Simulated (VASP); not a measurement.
CaF2 (Fluorite):

```
CELL_PARAMETERS angstrom
0.00000 2.73100 2.73100
2.73100 0.00000 2.73100
2.73100 2.73100 0.00000
ATOMIC_POSITIONS crystal
Ca 0.00000 0.00000 0.00000
F 0.75000 0.75000 0.75000
F 0.25000 0.25000 0.25000
```

| Quantity | Value |
| --- | --- |
| Program | VASP 6.6.1 |
| Task | single point |
| Functional | PBE |
| Potentials or basis | VASP PAW PBE potentials, release 64 (Ca_sv, F) |
| Cutoff | 520 eV |
| k mesh | 8 × 8 × 8 |
| Occupations | fermi-dirac, width 0.05 eV |
| Spin | no spin polarisation |

On this cell: pressure 2.5 GPa; largest force zero by symmetry; band gap on the k mesh 7.28 eV, indirect (least direct gap 7.53 eV).

The same run follows on a disturbed copy (atoms moved at random, drawn with an rms of 0.05 Å):

```
Ca F
1.0
     0.00000    2.73100    2.73100
     2.73100    0.00000    2.73100
     2.73100    2.73100    0.00000
Ca F
1 2
Direct
  0.01836 0.99261 0.98939
  0.74299 0.75433 0.75807
  0.25247 0.23975 0.24184
```

Problem. What changes?

Solution. The energy moves by +8.2 meV/atom; pressure 2.8 GPa; largest force 0.416 eV/Å; band gap on the k mesh 7.25 eV, indirect (least direct gap 7.51 eV).

Forces in eV/Å, atoms in the order of the input:
```
Ca   0.178 -0.162 -0.224
F   -0.409  0.030  0.069
F    0.231  0.132  0.154
```

Stress tensor (GPa, compression positive):
```
2.91 0.06 0.06
0.06 2.75 1.03
0.06 1.03 2.72
```

A k mesh can miss the band edges.

Run times: of two timed runs behind this (PBE single point; inputs of 3 atoms), the shorter took 24 s of wall time and the longer 3.4 min, on one MPI rank of Intel Xeon Platinum 8488C (Sapphire Rapids). Launch command: `mpirun -np 1 vasp_std > vasp.out`. The hosts were shared with other jobs, which can slow a run.
